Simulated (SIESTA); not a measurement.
**SnS under changes of volume**

One of the cells (24.863 Å³/atom); the others are scaled copies at fixed shape and fractional positions:

```
CELL_PARAMETERS angstrom
2.07400 -5.74000 0.00000
2.07400 5.74000 0.00000
0.00000 0.00000 4.17700
ATOMIC_POSITIONS crystal
Sn 0.12000 0.88000 0.75000
Sn 0.88000 0.12000 0.25000
S 0.34900 0.65100 0.75000
S 0.65100 0.34900 0.25000
```

Measurements of this composition are mostly on another form, of space group No. 62.

```yaml
Program: SIESTA 5.4.2
Functional: LDA
Potentials_or_basis: PseudoDojo 0.4 standard (LDA files)
Basis: DZP (energy shift 0.003 Ry; two zetas on semicore shells)
Grid_cutoff: 500 Ry
Energy_shift: 0.003 Ry
k_mesh: 7 × 7 × 7
Occupations: fermi-dirac, width 0.05 eV
Spin: no spin polarisation
```

| volume (Å³/atom) | energy over the lowest point (meV/atom) | pressure (GPa) | gap on the mesh (eV) | largest force (eV/Å) |
| --- | --- | --- | --- | --- |
| 23.371 | 0.00 | -1.4 | 0.56 | 0.270 |
| 23.869 | ? | ? | ? | ? |
| 24.366 | 16.16 | -3.7 | 0.71 | 0.261 |
| 24.863 | 29.37 | -4.7 | 0.78 | 0.371 |
| 25.360 | 45.51 | -5.6 | 0.84 | 0.473 |
| 25.858 | 64.26 | -6.4 | 0.90 | 0.569 |
| 26.355 | 85.34 | -7.1 | 0.95 | 0.659 |

What does the run at 23.869 Å³/atom give?

Energy over the lowest point 6.24 meV/atom; pressure -2.6 GPa; gap on the mesh 0.64 eV; largest force 0.175 eV/Å.

Worked out: A Birch-Murnaghan fit of order 3 (a polynomial in V^(-2/3)) to the other rows has its minimum at 22.89 Å³/atom, just outside them, with B0 = V·E''(V) = 69 GPa and B' = 4.3 at fixed shape and positions, which overstates the stiffness. It gives 6.24 meV/atom at 23.869 Å³/atom, against the run's 6.24, and -dE/dV = -2.6 GPa, against -2.6. A parabola through the other rows of the gap, of slope 3.64 eV per unit of ln V there, gives 0.64 eV, against the run's 0.64.

Energies are extrapolated to zero smearing.

Caveats: spin-orbit coupling is left out, which moves the levels of the heavy elements; an odd mesh through Γ misses points on the zone boundary, where band edges often lie; the cell was measured hot, at 905 K; the basis of atomic orbitals isn't converged, which shifts pressures, moduli and gaps.

Timing: 7 timed runs behind this (LDA single point; inputs of 4 atoms) took 76 to 86 s of wall time each (median 82 s), on one thread of Intel Xeon 6975P-C (Granite Rapids). Launch command of the longest: `siesta SnS.fdf > SnS.out 2>&1`. The hosts were shared with other jobs, which can slow a run.
